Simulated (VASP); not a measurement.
# MgSe (Fm-3m) in VASP: further runs

The runs below take MgSe through single point, with PBE, PBEsol.

Everything below comes from runs of VASP 6.6.1. Logs are shortened: lines on timing, memory, paths and dates and some standing lists are left out, and cuts for length are marked.

### Step 1. Starting point

The structure is cubic, space group Fm-3m (No. 225). Conventional cell: a = 5.451 Å, b = 5.451 Å, c = 5.451 Å, α = 90.00°, β = 90.00°, γ = 90.00°. Se (site symmetry m-3m) has 6 Mg at 2.73 Å as nearest neighbours. Mg (site symmetry m-3m) has 6 Se at 2.73 Å as nearest neighbours.

### Step 2. Single point, PBE

INCAR reads:

```
SYSTEM = MgSe
  ALGO = Normal
  EDIFF = 1E-6
  ENCUT = 500
  GGA = PE
  ISIF = 2
  ISMEAR = 0
  LASPH = .True.
  LCHARG = .True.
  LELF = .True.
  LREAL = .False.
  LVHAR = .True.
  LWAVE = .False.
  NELM = 60
  PREC = Accurate
  SIGMA = 0.02
```

KPOINTS reads:

```
k-points
0
Gamma
  4 4 4
  0 0 0
```

POSCAR reads:

```
MgSe
1.0
    0.0000000000      2.7255000000      2.7255000000
    2.7255000000      0.0000000000      2.7255000000
    2.7255000000      2.7255000000      0.0000000000
Se Mg
1 1
Direct
    0.5000000000      0.5000000000      0.5000000000
    0.0000000000      0.0000000000      0.0000000000
```

Potentials or basis: VASP PAW PBE potentials, release 64 (Se_GW, Mg_GW).

On the command line:

```
cat potpaw_PBE.64/Se_GW/POTCAR potpaw_PBE.64/Mg_GW/POTCAR > POTCAR
mpirun -np 1 vasp_std > vasp.out
```

OUTCAR:

```text
SYSTEM = MgSe
   EDIFF = 1E-6
   ENCUT = 500
   GGA = PE
   ISIF = 2
   ISMEAR = 0
   LASPH = .True.
   LREAL = .False.
   NELM = 60
   PREC = Accurate

 ion  position               nearest neighbor table
   1  0.500  0.500  0.500-
   2  0.000  0.000  0.000-

  LATTYP: Found a face centered cubic cell.
 ALAT       =     5.4510000000

  Lattice vectors:

 A1 = (   0.0000000000,   2.7255000000,   2.7255000000)
 A2 = (   2.7255000000,   0.0000000000,   2.7255000000)
 A3 = (   2.7255000000,   2.7255000000,   0.0000000000)

Analysis of symmetry for initial positions (statically):
=====================================================================
 Subroutine PRICEL returns:
 Original cell was already a primitive cell.

 Routine SETGRP: Setting up the symmetry group for a
 face centered cubic supercell.

 Subroutine GETGRP returns: Found 48 space group operations
 (whereof 48 operations were pure point group operations)
 out of a pool of 48 trial point group operations.

The static configuration has the point symmetry O_h .

Analysis of symmetry for dynamics (positions and initial velocities):
=====================================================================
 Subroutine PRICEL returns:
 Original cell was already a primitive cell.

 Routine SETGRP: Setting up the symmetry group for a
 face centered cubic supercell.

 Subroutine GETGRP returns: Found 48 space group operations
 (whereof 48 operations were pure point group operations)
 out of a pool of 48 trial point group operations.

The dynamic configuration has the point symmetry O_h .

 Subroutine INISYM returns: Found 48 space group operations
 (whereof 48 operations are pure point group operations),
 and found     1 'primitive' translations

----------------------------------------------------------------------------------------

                                     Primitive cell

  volume of cell :      40.4919

  direct lattice vectors                    reciprocal lattice vectors
     0.000000000  2.725500000  2.725500000    -0.183452578  0.183452578  0.183452578
     2.725500000  0.000000000  2.725500000     0.183452578 -0.183452578  0.183452578
     2.725500000  2.725500000  0.000000000     0.183452578  0.183452578 -0.183452578

  length of vectors
     3.854439064  3.854439064  3.854439064     0.317749185  0.317749185  0.317749185

  position of ions in fractional coordinates (direct lattice)
     0.500000000  0.500000000  0.500000000
     0.000000000  0.000000000  0.000000000

  ion indices of the primitive-cell ions
   primitive index   ion index
                 1           1
                 2           2

----------------------------------------------------------------------------------------

 KPOINTS: k-points

Automatic generation of k-mesh.
 Grid dimensions read from file:
 generate k-points for:    4    4    4

 Generating k-lattice:

  Cartesian coordinates                     Fractional coordinates (reciprocal lattice)
    -0.045863144  0.045863144  0.045863144     0.250000000  0.000000000  0.000000000
     0.045863144 -0.045863144  0.045863144     0.000000000  0.250000000  0.000000000
     0.045863144  0.045863144 -0.045863144     0.000000000  0.000000000  0.250000000

  Length of vectors
     0.079437296  0.079437296  0.079437296

  Shift w.r.t. Gamma in fractional coordinates (k-lattice)
     0.000000000  0.000000000  0.000000000

 Subroutine IBZKPT returns following result:
 ===========================================

 Found      8 irreducible k-points:

 Following reciprocal coordinates:
            Coordinates               Weight
  0.000000  0.000000  0.000000      1.000000
  0.250000  0.000000  0.000000      8.000000
  0.500000  0.000000  0.000000      4.000000
  0.250000  0.250000  0.000000      6.000000
  0.500000  0.250000  0.000000     24.000000
 -0.250000  0.250000  0.000000     12.000000
  0.500000  0.500000  0.000000      3.000000
 -0.250000  0.500000  0.250000      6.000000
   k-points           NKPTS =      8   k-points in BZ     NKDIM =      8   number of bands    NBANDS=      8
   number of dos      NEDOS =    301   number of ions     NIONS =      2
   total plane-waves  NPLWV =  21952
   dimension x,y,z NGX =    28 NGY =   28 NGZ =   28
   dimension x,y,z NGXF=    56 NGYF=   56 NGZF=   56
   ions per type =               1   1
   NGX,Y,Z   is equivalent  to a cutoff of  12.08, 12.08, 12.08 a.u.
   NGXF,Y,Z  is equivalent  to a cutoff of  24.15, 24.15, 24.15 a.u.
 SYSTEM =  MgSe
   PREC   = accura    normal or accurate (medium, high low for compatibility)
   ISTART =      0    job   : 0-new  1-cont  2-samecut
   ICHARG =      2    charge: 1-file 2-atom 10-const
   ISPIN  =      1    spin polarized calculation?
   LNONCOLLINEAR =      F non collinear calculations
   LSORBIT =      F    spin-orbit coupling
   LASPH  =      T    aspherical Exc in radial PAW
   ENCUT  =  500.0 eV  36.75 Ry    6.06 a.u.   7.03  7.03  7.03*2*pi/ulx,y,z
   NELM   =     60;   NELMIN=  2; NELMDL= -5     # of ELM steps
   EDIFF  = 0.1E-05   stopping-criterion for ELM
   LREAL  =      F    real-space projection
   EDIFFG = 0.1E-04   stopping-criterion for IOM
   NSW    =      0    number of steps for IOM
   IBRION =     -1    ionic relax: 0-MD 1-quasi-New 2-CG
   NFREE  =      0    steps in history (QN), initial steepest desc. (CG)
   ISIF   =      2    stress and relaxation
   ISYM   =      2    0-nonsym 1-usesym 2-fastsym
   POTIM  = 0.5000    time-step for ionic-motion
   TEBEG  =    0.0;   TEEND  =   0.0 temperature during run
   PSTRESS=    0.0 pullay stress
   NELECT =       8.0000    total number of electrons
   NUPDOWN=      -1.0000    fix difference up-down
   EMIN   =  10.00;   EMAX   =-10.00  energy-range for DOS
   EFERMI =   0.00;   METHOD = LEGACY
   ISMEAR =     0;   SIGMA  =   0.02  broadening in eV -4-tet -1-fermi 0-gaus
   EFERMI_NEDOS =   21; number of points for ismear=-14 and -15
   IALGO  =     38    algorithm
   IMIX   =      4    mixing-type and parameters
     AMIX     =   0.40;   BMIX     =  1.00
     AMIX_MAG =   1.60;   BMIX_MAG =  1.00
  volume/ion in A,a.u.               =      20.25       136.63
  Fermi-wavevector in a.u.,A,eV,Ry     =   0.953488  1.801831 12.369596  0.909140
  Thomas-Fermi vector in A             =   2.082148
   LORBIT       =      0    0 simple, 1 ext, 2 COOP (PROOUT), +10 PAW based schemes
   GGA     = PE    functional components
   LHFCALC =     F    Hartree Fock is set to
   AEXX    =    0.0000 exact exchange contribution
   IVDW    =     0    specifies the selected vdW correction
   LEPSILON=     F    determine dielectric tensor
   LRPA    =     F    only Hartree local field effects (RPA)
 non-spin polarized calculation
 Gauss-broadening in eV      SIGMA  =   0.02
  energy-cutoff  :      500.00
  volume of cell :       40.49
 maximum number of plane-waves:      1056
   NGX = 13   NGY = 13   NGZ = 13

 number of electron       7.9999998 magnetization

 Free energy of the ion-electron system (eV)
  ---------------------------------------------------
  ext. energy  EPLUGINS =         0.00000000
  ---------------------------------------------------
  free energy    TOTEN  =        -7.41528934 eV

  energy without entropy =       -7.41528934  energy(sigma->0) =       -7.41528934

 E-fermi :   3.4225     XC(G=0):  -9.4789

 val. band max:        3.2624064098   @ k =   0.0000   0.0000   0.0000
 cond. band min:       5.0290836392   @ k =   0.5000   0.5000   0.0000
 fundamental gap:      1.7666772294
 Fermi energy:         3.4225060518

 k-point     1 :       0.0000    0.0000    0.0000
  band No.  band energies     occupation
      1      -9.6815      2.00000
      2       3.2624      2.00000
      3       3.2624      2.00000
      4       3.2624      2.00000
      5       5.8298      0.00000
      6      10.6510      0.00000
      7      10.6510      0.00000
      8      10.6510      0.00000

 k-point     2 :       0.2500    0.0000    0.0000
  band No.  band energies     occupation
      1      -9.1900      2.00000
      2       0.2346      2.00000
      3       2.9416      2.00000
      4       2.9416      2.00000
      5       7.3599      0.00000
      6      10.3021      0.00000
      7      10.3021      0.00000
      8      11.0153      0.00000

 k-point     3 :       0.5000    0.0000    0.0000
  band No.  band energies     occupation
      1      -8.5533      2.00000
      2      -1.7067      2.00000
      3       2.6776      2.00000
      4       2.6776      2.00000
      5       7.0643      0.00000
      6       9.3283      0.00000
      7       9.3283      0.00000
      8      11.8517      0.00000

 k-point     4 :       0.2500    0.2500    0.0000
  band No.  band energies     occupation
      1      -9.0349      2.00000
      2       0.5114      2.00000
      3       2.2164      2.00000
      4       2.2164      2.00000
      5       7.2883      0.00000
      6       8.3522      0.00000
      7      10.6677      0.00000
      8      12.8385      0.00000

 k-point     5 :       0.5000    0.2500    0.0000
  band No.  band energies     occupation
      1      -8.4064      2.00000
      2      -0.9261      2.00000
      3       0.9431      2.00000
      4       1.9872      2.00000
      5       6.7609      0.00000
      6       9.5441      0.00000
      7      11.3709      0.00000
      8      11.4649      0.00000

 k-point     6 :      -0.2500    0.2500    0.0000
  band No.  band energies     occupation
      1      -8.6101      2.00000
      2      -0.6297      2.00000
      3       0.8260      2.00000
      4       2.6287      2.00000
      5       8.0388      0.00000
      6      10.0603      0.00000
      7      10.3138      0.00000
      8      10.8165      0.00000

 k-point     7 :       0.5000    0.5000    0.0000
  band No.  band energies     occupation
      1      -8.2285      2.00000
      2      -1.0173      2.00000
      3       1.4684      2.00000
      4       1.4684      2.00000
      5       5.0291      0.00000
      6       7.2005      0.00000
      7      14.9990      0.00000
      8      15.4000      0.00000

 k-point     8 :      -0.2500    0.5000    0.2500
  band No.  band energies     occupation
      1      -8.1933      2.00000
      2      -0.0695      2.00000
      3      -0.0695      2.00000
      4       0.6938      2.00000
      5       7.7781      0.00000
      6      10.2046      0.00000
      7      10.8183      0.00000
      8      10.8183      0.00000

------------------------ aborting loop because EDIFF is reached ----------------------------------------

  FORCE on cell =-STRESS in cart. coord.  units (eV):
  Direction    XX          YY          ZZ          XY          YZ          ZX
  --------------------------------------------------------------------------------------
  -------------------------------------------------------------------------------------
  Total        0.5797533      0.5797533      0.5797533      0.0000000     -0.0000000      0.0000000
  in kB       22.9395672     22.9395672     22.9395672      0.0000000     -0.0000000      0.0000000
  external PRESSURE =      22.9395672 kB  Pullay stress =       0.0000000 kB

 VOLUME and BASIS-vectors are now :
 -----------------------------------------------------------------------------
  energy-cutoff  :      500.00
  volume of cell :       40.49
      direct lattice vectors                 reciprocal lattice vectors
     0.000000000  2.725500000  2.725500000    -0.183452578  0.183452578  0.183452578
     2.725500000  0.000000000  2.725500000     0.183452578 -0.183452578  0.183452578
     2.725500000  2.725500000  0.000000000     0.183452578  0.183452578 -0.183452578

 POSITION                                       TOTAL-FORCE (eV/Angst)
 -----------------------------------------------------------------------------------
      2.72550      2.72550      2.72550         0.000000     -0.000000     -0.000000
      0.00000      0.00000      0.00000        -0.000000      0.000000      0.000000
 -----------------------------------------------------------------------------------
    total drift:                                0.000000      0.000000      0.000000

  FREE ENERGIE OF THE ION-ELECTRON SYSTEM (eV)
  ---------------------------------------------------
  free  energy   TOTEN  =        -7.4152893362 eV

  energy  without entropy=       -7.4152893362  energy(sigma->0) =       -7.41528934
```

Run time: 12 s. Hardware: 1 thread of Intel Xeon Platinum 8259CL at 2.50GHz (Skylake/Cascade Lake), shared host; peak memory 0.14 GiB.

Results:

- Free energy: -7.4153 eV
- Pressure: 2.3 GPa
- Band gap on the k mesh: 1.77 eV, indirect (least direct gap 2.57 eV)

Caveat: the k mesh is coarse (spacing up to 0.50 Å⁻¹), so the values aren't converged. A k mesh can miss the band edges.

### Step 3. Single point, PBEsol

INCAR reads:

```
PREC     = Accurate       # precision mode
ENCUT    = 520            # plane-wave cutoff, eV
EDIFF    = 1E-6           # SCF threshold, eV
ISMEAR   = 0              # smearing method
SIGMA    = 0.02           # smearing width, eV
LREAL    = False          # projectors in reciprocal space
LASPH    = True           # aspherical terms in the spheres
NELM     = 100            # most SCF steps
ALGO     = Fast           # electronic algorithm
ISIF     = 2              # what is computed and relaxed
LWAVE    = False          # write WAVECAR
LCHARG   = False          # write CHGCAR
GGA      = PS             # functional
NBANDS   = 14             # bands
```

KPOINTS reads:

```
regular mesh
0
Gamma
  8 8 8
```

POSCAR: that of step 2 with these lines changed.

```diff
@@ -7,4 +7,4 @@
 1 1
-Direct
-    0.5000000000      0.5000000000      0.5000000000
+Cartesian
+    2.7255000000      2.7255000000      2.7255000000
     0.0000000000      0.0000000000      0.0000000000
```

Potentials or basis: VASP PAW PBE potentials, release 64 (Se, Mg_pv).

On the command line:

```
cat potpaw_PBE.64/Se/POTCAR potpaw_PBE.64/Mg_pv/POTCAR > POTCAR
mpirun -np 1 vasp_std > vasp.out
```

OUTCAR:

```text
PREC = Accurate
   ENCUT = 520
   EDIFF = 1E-6
   ISMEAR = 0
   LREAL = False
   LASPH = True
   NELM = 100
   ISIF = 2
   GGA = PS

 ion  position               nearest neighbor table
   1  0.500  0.500  0.500-
   2  0.000  0.000  0.000-

  LATTYP: Found a face centered cubic cell.
 ALAT       =     5.4510000000

  Lattice vectors:

 A1 = (   0.0000000000,   2.7255000000,   2.7255000000)
 A2 = (   2.7255000000,   0.0000000000,   2.7255000000)
 A3 = (   2.7255000000,   2.7255000000,   0.0000000000)

Analysis of symmetry for initial positions (statically):
=====================================================================
 Subroutine PRICEL returns:
 Original cell was already a primitive cell.

 Routine SETGRP: Setting up the symmetry group for a
 face centered cubic supercell.

 Subroutine GETGRP returns: Found 48 space group operations
 (whereof 48 operations were pure point group operations)
 out of a pool of 48 trial point group operations.

The static configuration has the point symmetry O_h .

Analysis of symmetry for dynamics (positions and initial velocities):
=====================================================================
 Subroutine PRICEL returns:
 Original cell was already a primitive cell.

 Routine SETGRP: Setting up the symmetry group for a
 face centered cubic supercell.

 Subroutine GETGRP returns: Found 48 space group operations
 (whereof 48 operations were pure point group operations)
 out of a pool of 48 trial point group operations.

The dynamic configuration has the point symmetry O_h .

 Subroutine INISYM returns: Found 48 space group operations
 (whereof 48 operations are pure point group operations),
 and found     1 'primitive' translations

----------------------------------------------------------------------------------------

                                     Primitive cell

  volume of cell :      40.4919

[... 118 lines left out ...]
   LRPA    =     F    only Hartree local field effects (RPA)
 non-spin polarized calculation
 RMM-DIIS sequential band-by-band and
 Gauss-broadening in eV      SIGMA  =   0.02
  energy-cutoff  :      520.00
  volume of cell :       40.49
 maximum number of plane-waves:      1106
 NGX is ok and might be reduce to    30
   NGX = 15   NGY = 15   NGZ = 15

 number of electron      13.9999992 magnetization

 Free energy of the ion-electron system (eV)
  ---------------------------------------------------
  ext. energy  EPLUGINS =         0.00000000
  ---------------------------------------------------
  free energy    TOTEN  =        -8.09178771 eV

  energy without entropy =       -8.09178771  energy(sigma->0) =       -8.09178771

 E-fermi :   3.2059     XC(G=0):  -9.7749

 val. band max:        2.9696156193   @ k =   0.0000   0.0000   0.0000
 cond. band min:       4.7364078194   @ k =   0.5000   0.5000   0.0000
 fundamental gap:      1.7667922000
 Fermi energy:         3.2059355135

 k-point     1 :       0.0000    0.0000    0.0000
  band No.  band energies     occupation
      1     -38.8995      2.00000
      2     -38.8995      2.00000
      3     -38.8995      2.00000
      4     -10.0044      2.00000
      5       2.9696      2.00000
      6       2.9696      2.00000
      7       2.9696      2.00000
      8       5.4719      0.00000
      9      10.2997      0.00000
     10      10.2997      0.00000
     11      10.2997      0.00000
     12      12.9098      0.00000
     13      12.9098      0.00000
     14      13.7593      0.00000
[... 377 lines left out ...]
      1     -38.9026      2.00000
      2     -38.9008      2.00000
      3     -38.9002      2.00000
      4      -8.6987      2.00000
      5      -1.5042      2.00000
      6       0.7098      2.00000
      7       1.7379      2.00000
      8       7.6741      0.00000
      9       8.2977      0.00000
     10      10.6774      0.00000
     11      11.9668      0.00000
     12      13.9509      0.00000
     13      14.6709      0.00000
     14      16.9706      0.00000

 [... further k-points ...]

------------------------ aborting loop because EDIFF is reached ----------------------------------------

  FORCE on cell =-STRESS in cart. coord.  units (eV):
  Direction    XX          YY          ZZ          XY          YZ          ZX
  --------------------------------------------------------------------------------------
  -------------------------------------------------------------------------------------
  Total       -0.0012642     -0.0012642     -0.0012642     -0.0000000     -0.0000000      0.0000000
  in kB       -0.0500220     -0.0500220     -0.0500220     -0.0000000     -0.0000000      0.0000000
  external PRESSURE =      -0.0500220 kB  Pullay stress =       0.0000000 kB

 VOLUME and BASIS-vectors are now :
 -----------------------------------------------------------------------------
  energy-cutoff  :      520.00
  volume of cell :       40.49
      direct lattice vectors                 reciprocal lattice vectors
     0.000000000  2.725500000  2.725500000    -0.183452578  0.183452578  0.183452578
     2.725500000  0.000000000  2.725500000     0.183452578 -0.183452578  0.183452578
     2.725500000  2.725500000  0.000000000     0.183452578  0.183452578 -0.183452578

 POSITION                                       TOTAL-FORCE (eV/Angst)
 -----------------------------------------------------------------------------------
      2.72550      2.72550      2.72550        -0.000000     -0.000000     -0.000000
      0.00000      0.00000      0.00000         0.000000      0.000000      0.000000
 -----------------------------------------------------------------------------------
    total drift:                               -0.000000      0.000000      0.000000

  FREE ENERGIE OF THE ION-ELECTRON SYSTEM (eV)
  ---------------------------------------------------
  free  energy   TOTEN  =        -8.0917877078 eV

  energy  without entropy=       -8.0917877078  energy(sigma->0) =       -8.09178771
```

It took 10 s on 1 thread of Intel Xeon Platinum 8559C (Emerald Rapids), shared host; peak memory 0.16 GiB.

What came out:

| Item | Value |
| --- | --- |
| Free energy | -8.0918 eV |
| Pressure | 0.0 GPa |
| Band gap on the k mesh | 1.77 eV, indirect (least direct gap 2.50 eV) |

Levels at points of the mesh, in eV from the valence-band top:
| k point | band 5 | band 6 | band 7 | band 8 | band 9 | band 10 |
| --- | --- | --- | --- | --- | --- | --- |
| (0.00, 0.00, 0.00) | 0.00 | 0.00 | 0.00 | 2.50 | 7.33 | 7.33 |
| (0.50, 0.00, 0.00) | -5.00 | -0.59 | -0.59 | 3.71 | 6.04 | 6.04 |
| (0.50, 0.50, 0.00) | -4.31 | -1.80 | -1.80 | 1.77 | 3.84 | 11.64 |

Caveat: the PAW data sets were made with another functional, which shifts forces and pressure a little.
